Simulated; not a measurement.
## HfH2: levels along high-symmetry lines

```
Hf H
1.0
    -1.73900    1.73900    2.18050
     1.73900   -1.73900    2.18050
     1.73900    1.73900   -2.18050
Hf H
1 2
Direct
  0.00000 0.00000 0.00000
  0.75000 0.25000 0.50000
  0.25000 0.75000 0.50000
```

Atom numbers follow the list: Hf1, H2, H3.

The cell is COD entry 2310961, as deposited and not checked against the literature; nothing was relaxed.

Spin–orbit coupling is left out, though it moves levels of the heavy atoms by tenths of an eV or more.

All numbers below come from DFT, PBE, all-electron LAPW, scalar-relativistic.

Numerical set-up: a Γ-centred 12×12×12 k mesh, Fermi–Dirac smearing of 0.03 eV, basis error target 0.5 meV/atom, no spin polarisation.

Points in fractions of the reciprocal vectors of this cell: Γ (0, 0, 0), X (0, 0, 0.5), P (0.25, 0.25, 0.25), N (0, 0.5, 0), M (0.5, 0.5, -0.5), S (0.409, 0.591, -0.409), S0 (-0.409, 0.409, 0.409). The path joins them by straight lines in the order Γ–X–P–N–Γ–M–S–S0–Γ; legs that retrace an earlier one aren't tabulated. Energies are in eV from the Fermi level.

(1) Is there a gap?

(2) List the levels between -8 and 2.5 eV at the symmetry points.

Answers

(1) none: bands cross the Fermi level, a metal.

(2) 
Γ: -1.32, -0.48 (×2), 0.34, 1.84
X: -6.70, -5.83, -4.13
P: -6.32 (×2), -2.46, 1.19
N: -5.28, -0.82, 0.56
M: -7.75, -4.44, -3.81
S: -7.54, -4.79, -3.32
S0: -7.54, -4.79, -3.32

The run behind this (3 atoms in its input) took 38 s (wall time) on one thread (processor not recorded). The program was a development build.
